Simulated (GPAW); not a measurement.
# NaCl: relaxation of cell and atoms with PBE

The system is NaCl.

```
Cl Na
1.0
     3.50219    0.00000    0.00000
     0.00000    3.50219    0.00000
     0.00000    0.00000    3.50219
Cl Na
1 1
Cartesian
  1.7511 1.7511 1.7511
  0.0000 0.0000 0.0000
```

Measurements of this composition are mostly on another form, of space group No. 225.

- Program: GPAW 26.7.0
- Task: relaxation of cell and atoms
- Functional: PBE
- Potentials or basis: GPAW PAW data sets (gpaw-data 1.2.1)
- Cutoff: 800 eV
- Basis: pw
- k mesh: 8 × 8 × 8
- Occupations: fermi-dirac, width 0.05 eV
- Spin: no spin polarisation
- Target pressure: 2 GPa
- Maxiter: 150
- Optimizer: BFGS
- Fmax: 0.02 eV/Å
- Max steps: 100
- Target pressure: 2 GPa
- Convergence: density=1e-05 forces=0.0001

```yaml
Relaxed_volume: 20.09 Å³/atom
Relaxed_cell: a = 3.425 Å, b = 3.425 Å, c = 3.425 Å, α = 90.00°, β = 90.00°, γ = 90.00°
Space_group_after_relaxing_to_0.05_Å: Pm-3m (No. 221)
Energy_change_on_relaxing_the_enthalpy_is_what_falls: +9.5 meV/atom
Ionic_steps: 3
Pressure_after_relaxing: 2.2 GPa
Band_gap_on_the_k_mesh: 4.22 eV, indirect (least direct gap 4.76 eV)
```

The path:
| step | energy change (eV) | largest force (eV/Å) | pressure (GPa) | volume (Å³) |
| --- | --- | --- | --- | --- |
| 1 | 0.0000 | 0.0000 | 0.12 | 42.96 |
| 2 | 0.0003 | 0.0000 | 0.26 | 42.72 |
| 3 | 0.0190 | 0.0000 | 2.15 | 40.18 |

Final structure:
```
Cl Na
1.0
     3.42508    0.00000    0.00000
     0.00000    3.42508    0.00000
     0.00000    0.00000    3.42508
Cl Na
1 1
Direct
  0.50000 0.50000 0.50000
  0.00000 0.00000 0.00000
```

Levels at points of the mesh, in eV from the valence-band top:
```
           k point  band 3  band 4  band 5  band 6  band 7  band 8  band 9  band 10  band 11
(0.00, 0.00, 0.00)  -22.02  -13.62   -0.55   -0.55   -0.55    4.22    8.45     8.45    15.76
(0.50, 0.00, 0.00)  -22.02  -13.19   -3.25   -0.29   -0.29    7.13    9.04    10.36    11.88
(0.50, 0.50, 0.00)  -22.01  -12.89   -2.50   -2.50    0.00    5.52    9.96    11.50    11.50
(0.50, 0.50, 0.50)  -22.05  -12.56   -2.06   -2.06   -2.06    7.09    7.09     7.09    12.22
```

Run time: 50 s on 1 thread of Arm Neoverse V1 (shared host), peak memory 0.2 GiB.

Caveat: the real-space grid changes only in steps as the cell moves. A k mesh can miss the band edges.
